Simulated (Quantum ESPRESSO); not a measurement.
Write the native input for Quantum ESPRESSO 7.5 that does the following.

- Task: single point
- Functional: PBE
- Potentials or basis: SSSP 1.3 efficiency PBE
- Cutoff: 748 eV
- Density cutoff: 5987 eV
- k mesh: 8 × 8 × 7
- Occupations: fermi-dirac, width 0.05 eV
- Spin: collinear spin, ferromagnetic start
- Starting moments: [2.5, 0.0, 0.0] μB
- Mixing beta: 0.3
- Most SCF iterations: 120
- SCF threshold: 6e-10 Ry

YbSi2:

```xyz
3
Lattice="3.7710 0.0000 0.0000 -1.8855 3.2658 0.0000 0.0000 0.0000 4.0980" Properties=species:S:1:pos:R:3 pbc="T T T"
Yb    0.0000    0.0000    0.0000
Si    1.8855    1.0886    2.0490
Si    0.0000    2.1772    2.0490
```

One way to write it, as run:

pw.in

```
&CONTROL
  calculation = 'scf'
  prefix = 'pwscf'
  outdir = './tmp'
  pseudo_dir = './pseudo'
  tprnfor = .true.
  tstress = .true.
  disk_io = 'nowf'
/
&SYSTEM
  ibrav = 0
  nat = 3
  ntyp = 2
  ecutwfc = 55
  ecutrho = 440
  nbnd = 27
  occupations = 'smearing'
  smearing = 'fd'
  degauss = 0.00367493
  nspin = 2
  starting_magnetization(1) = 0.1042
  starting_magnetization(2) = 0
/
&ELECTRONS
  conv_thr = 6d-10
  electron_maxstep = 120
  mixing_beta = 0.3
/
ATOMIC_SPECIES
Yb   173.0540 Yb.paw.z_24.atompaw.wentzcovitch.v1.2.upf
Si    28.0850 Si.pbe-n-rrkjus_psl.1.0.0.UPF
CELL_PARAMETERS angstrom
   3.7710000000    0.0000000000    0.0000000000
  -1.8855000000    3.2657817977    0.0000000000
   0.0000000000    0.0000000000    4.0980000000
ATOMIC_POSITIONS crystal
Yb     0.0000000000    0.0000000000    0.0000000000
Si     0.6666666667    0.3333333333    0.5000000000
Si     0.3333333333    0.6666666667    0.5000000000
K_POINTS automatic
8 8 7 0 0 0
```

Potentials or basis: SSSP 1.3 efficiency PBE.

Launch:

```console
$ OMP_NUM_THREADS=1 pw.x -in pw.in > pw.out
```

It gave:

```yaml
Pressure: 14.4 GPa
Band_gap_on_the_k_mesh: none (metal or under the smearing width)
Net_moment: 0.00 μB per cell
Absolute_moment: 0.00 μB per cell
Valence_electrons_inside_the_program's_atomic_spheres: Yb 22.09; Si 1.57
```

Caveat: spin-orbit coupling is left out, which moves the levels of the heavy elements; without U or exact exchange the f levels are misplaced, which can close gaps and shift moments and volumes.

Wall time 3.2 min on 1 thread of Arm Neoverse V2, on a shared host, peak memory 0.62 GiB.
